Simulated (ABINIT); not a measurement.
Wanted: the native input for an ABINIT 10.8.3 (patched build) run.

| Quantity | Value |
| --- | --- |
| Task | single point |
| Functional | r2SCAN |
| Potentials or basis | JTH PAW PBE v2.0 |
| Cutoff | 653 eV |
| k mesh | 6 × 6 × 6 |
| Occupations | fermi-dirac, width 0.05 eV |
| Spin | no spin polarisation |
| Fine-grid cutoff | 1251.72 eV |

The system is NbC (Niobocarbide).

```xyz
2
Lattice="0.0000 2.2346 2.2346 2.2346 0.0000 2.2346 2.2346 2.2346 0.0000" Properties=species:S:1:pos:R:3 pbc="T T T"
Nb    0.0000    0.0000    0.0000
C     2.2346    2.2346    2.2346
```

One way to write it, as run:

run.abi

```
# Pseudopotentials
pp_dirpath "./"
pseudos "Nb.GGA_PBE-JTH.xml, C.GGA_PBE-JTH.xml"

# Structure
acell 3*1.0
rprim
     0.0000000000     4.2226875118     4.2226875118
     4.2226875118     0.0000000000     4.2226875118
     4.2226875118     4.2226875118     0.0000000000
ntypat 2
znucl 41 6
natom 2
typat 1 2
xred
     0.0000000000     0.0000000000     0.0000000000
     0.5000000000     0.5000000000     0.5000000000

# Plane-wave basis
ecut 24.0
pawecutdg 46.0

# k points
kptopt 1
ngkpt 6 6 6
nshiftk 1
shiftk 0.0 0.0 0.0

# Exchange and correlation
ixc -497498
usekden 1
pawxcdev 0

# Bands and occupations
nband 13
occopt 3
tsmear 0.05 eV

# SCF cycle
nstep 100
tolvrs 1.0e-7

# Output
iomode 3
prtwf 0
prtden 0
prteig 0
prtebands 0
enunit 1
```

Potentials or basis: JTH PAW PBE v2.0.

Launch:

```console
$ abinit run.abi > log 2>&1
```

Results of the run:

```
Pressure                                              : 3.5 GPa
Band gap on the k mesh                                : none (metal or under the smearing width)
Valence electrons inside the program's atomic spheres : Nb 10.15; C 2.45
```

Caveat: the k mesh is coarse (spacing up to 0.41 Å⁻¹), so the values aren't converged; the PAW data sets were made with another functional, which shifts forces and pressure a little.

It took 31 s on 1 thread of Arm Neoverse V1 (shared host), peak memory 0.12 GiB.
